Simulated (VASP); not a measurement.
CaH2O2 (Portlandite) under changes of volume

One of the cells (11.176 Å³/atom); the others are scaled copies at fixed shape and fractional positions:

```xyz
5
Lattice="3.6128 0.0000 0.0000 -1.8064 3.1287 0.0000 0.0000 0.0000 4.9435" Properties=species:S:1:pos:R:3 pbc="T T T"
Ca    0.0000    0.0000    0.0000
O     1.8064    1.0429    1.1573
O     0.0000    2.0858    3.7862
H     1.8064    1.0429    2.1183
H     0.0000    2.0858    2.8252
```

- Program: VASP 6.6.1
- Functional: PBEsol
- Potentials or basis: VASP PAW PBE potentials, release 64 (Ca_sv, O, H)
- Cutoff: 520 eV
- k mesh: 9 × 9 × 6
- Occupations: fermi-dirac, width 0.05 eV
- Spin: no spin polarisation

```tsv
volume (Å³/atom)	energy over the lowest point (meV/atom)	pressure (GPa)	gap on the mesh (eV)	largest force (eV/Å)
10.299	16.49	7.2	4.31	2.345
10.518	7.97	4.8	4.23	1.929
10.738	2.57	2.6	4.15	1.537
11.176	0.00	-1.1	4.00	0.974
11.395	?	?	?	?
11.614	6.72	-4.2	3.86	0.533
```

Q: What does the run at 11.395 Å³/atom give?

A: Energy over the lowest point 2.31 meV/atom; pressure -2.7 GPa; gap on the mesh 3.93 eV; largest force 0.748 eV/Å.

Worked out: A Birch-Murnaghan fit of order 3 (a polynomial in V^(-2/3)) to the other rows has its minimum at 11.07 Å³/atom with B0 = V·E''(V) = 90 GPa and B' = 4.0 at fixed shape and positions, which overstates the stiffness. It gives 2.31 meV/atom at 11.395 Å³/atom, against the run's 2.31, and -dE/dV = -2.5 GPa, against -2.7. A straight line through the other rows of the gap, of slope -3.75 eV per unit of ln V (its deformation potential), gives 3.93 eV, against the run's 3.93.

Energies are extrapolated to zero smearing.

Caveats: the PAW data sets were made with another functional, which shifts forces and pressure a little; an odd mesh through Γ misses points on the zone boundary, where band edges often lie.

Time and hardware: 4 timed runs behind this (PBEsol equation of state; inputs of 5 atoms) needed 28 to 36 s of wall time each, on 2 MPI ranks of Intel Xeon Platinum 8259CL (Skylake/Cascade Lake). Launch command: `mpirun -np 2 vasp_std > vasp.out`. The hosts were shared with other jobs.
